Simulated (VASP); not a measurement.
Set up this calculation in VASP 6.6.1, as the native input.

```yaml
Task: relaxation of cell and atoms
Functional: PBEsol
Potentials_or_basis: VASP PAW PBE potentials, release 64 (Zr_sv, O)
Cutoff: 600 eV
k_mesh: 4 × 4 × 4
Occupations: gaussian, width 0.02 eV
Spin: no spin polarisation
Further_INCAR_settings: ALGO = Normal; EDIFF = 1e-07; IBRION = 2; EDIFFG = -0.005; NSW = 90; ISIF = 3
```

The structure of ZrO2 lies in POSCAR:

```
ZrO2
1.0
    5.1241800000      0.0000000000      0.0000000000
    0.0000000000      5.2080300000      0.0000000000
   -0.8308033700      0.0000000000      5.2171941800
Zr O
4 8
Direct
    0.2759000000      0.0378000000      0.2102000000
    0.7241000000      0.5378000000      0.2898000000
    0.7241000000      0.9622000000      0.7898000000
    0.2759000000      0.4622000000      0.7102000000
    0.0727000000      0.3400000000      0.3382000000
    0.9273000000      0.8400000000      0.1618000000
    0.9273000000      0.6600000000      0.6618000000
    0.0727000000      0.1600000000      0.8382000000
    0.4486000000      0.7587000000      0.4823000000
    0.5514000000      0.2587000000      0.0177000000
    0.5514000000      0.2413000000      0.5177000000
    0.4486000000      0.7413000000      0.9823000000
```

One way to write it, as run:

INCAR

```
PREC = Accurate
ENCUT = 600
EDIFF = 1E-7
ISMEAR = 0
SIGMA = 0.02
LREAL = F
LASPH = T
NELM = 100
ALGO = Normal
ISIF = 3
LWAVE = F
LCHARG = F
GGA = PS
IBRION = 2
NSW = 90
EDIFFG = -0.005
```

KPOINTS

```
Automatic mesh
0
Gamma
  4 4 4
```

Potentials or basis: VASP PAW PBE potentials, release 64 (Zr_sv, O).

Run with:

```console
$ cat potpaw_PBE.64/Zr_sv/POTCAR potpaw_PBE.64/O/POTCAR > POTCAR
$ mpirun -np 1 vasp_std > vasp.out
```

Results of the run:

```
Relaxed volume                         : 11.63 Å³/atom
Relaxed cell                           : a = 5.127 Å, b = 5.216 Å, c = 5.293 Å, α = 90.00°, β = 99.54°, γ = 90.00°
Space group after relaxing (to 0.05 Å) : P2_1/c (No. 14)
Energy gained by relaxing              : 1.5 meV/atom
Ionic steps                            : 29
Pressure after relaxing                : 0.0 GPa
Largest force after relaxing           : 0.005 eV/Å
Band gap on the k mesh                 : 3.58 eV, indirect (least direct gap 3.66 eV)
```

Caveat: the PAW data sets were made with another functional, which shifts forces and pressure a little.

Wall time 49 min on 1 thread of Intel(R) Xeon(R) Platinum 8488C (Sapphire Rapids), with other jobs on the host, peak memory 0.38 GiB.
